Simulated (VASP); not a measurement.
Wanted: the native input for a VASP 6.6.1 run.

| Item | Value |
| --- | --- |
| Task | relaxation of cell and atoms |
| Functional | BLYP |
| Dispersion | D3 |
| Potentials or basis | VASP PAW PBE potentials, release 64 (As, Ga_d) |
| Cutoff | 600 eV |
| k mesh | 8 × 8 × 4 |
| Occupations | fermi-dirac, width 0.05 eV |
| Spin | no spin polarisation |
| Further INCAR settings | ALGO = Normal; EDIFF = 1e-07; IBRION = 2; EDIFFG = -0.005; NSW = 40; ISIF = 3 |

The structure of GaAs lies in POSCAR:

```
GaAs
1.0
    3.9935904432      0.0000000000      0.0000000000
   -1.9967952216      3.4585507761      0.0000000000
    0.0000000000      0.0000000000      6.5861091900
As Ga
2 2
Direct
    0.6666666667      0.3333333333      0.8740159000
    0.3333333333      0.6666666667      0.3740159000
    0.6666666667      0.3333333333      0.4999841000
    0.3333333333      0.6666666667      0.9999841000
```

Measurements of this composition are mostly on another form, of space group No. 216.

One way to write it, as run:

INCAR

```
SYSTEM = GaAs
PREC = Accurate
ENCUT = 600
EDIFF = 1E-7
ISMEAR = -1
SIGMA = 0.05
LREAL = .False.
LASPH = .True.
NELM = 100
ALGO = Normal
ISIF = 3
LWAVE = .False.
LCHARG = .False.
GGA = B5
ALDAX = 1.0
AGGAX = 1.0
AGGAC = 1.0
ALDAC = 0.0
IVDW = 11
VDW_S6 = 1.0
VDW_S8 = 1.682
VDW_SR = 1.094
VDW_SR8 = 1.0
IBRION = 2
NSW = 40
EDIFFG = -0.005
```

KPOINTS

```
regular mesh
0
Gamma
  8 8 4
  0 0 0
```

Potentials or basis: VASP PAW PBE potentials, release 64 (As, Ga_d).

Command:

```bash
$ cat potpaw_PBE.64/As/POTCAR potpaw_PBE.64/Ga_d/POTCAR > POTCAR
$ mpirun -np 1 vasp_std > vasp.out
```

Results of the run:

```json
{
  "Relaxed volume": "24.14 Å³/atom",
  "Relaxed cell": "a = 4.068 Å, b = 4.068 Å, c = 6.737 Å, α = 90.00°, β = 90.00°, γ = 120.00°",
  "Space group after relaxing (to 0.05 Å)": "P6_3mc (No. 186)",
  "Energy gained by relaxing": "16.6 meV/atom",
  "Ionic steps": "10",
  "Pressure after relaxing": "0.0 GPa",
  "Band gap on the k mesh": "none (metal or under the smearing width)",
  "Dispersion energy per atom": "-0.414 eV"
}
```

Caveat: the PAW data sets were made with another functional, which shifts forces and pressure a little; pairwise dispersion overbinds metals, which lowers pressure and volume; this crystal is a semiconductor, whose small gap the functional closes, so the metal is an error of the method.

Run time: 6.9 min on 1 thread of Intel(R) Xeon(R) Platinum 8488C (Sapphire Rapids), on a shared host, peak memory 0.28 GiB.
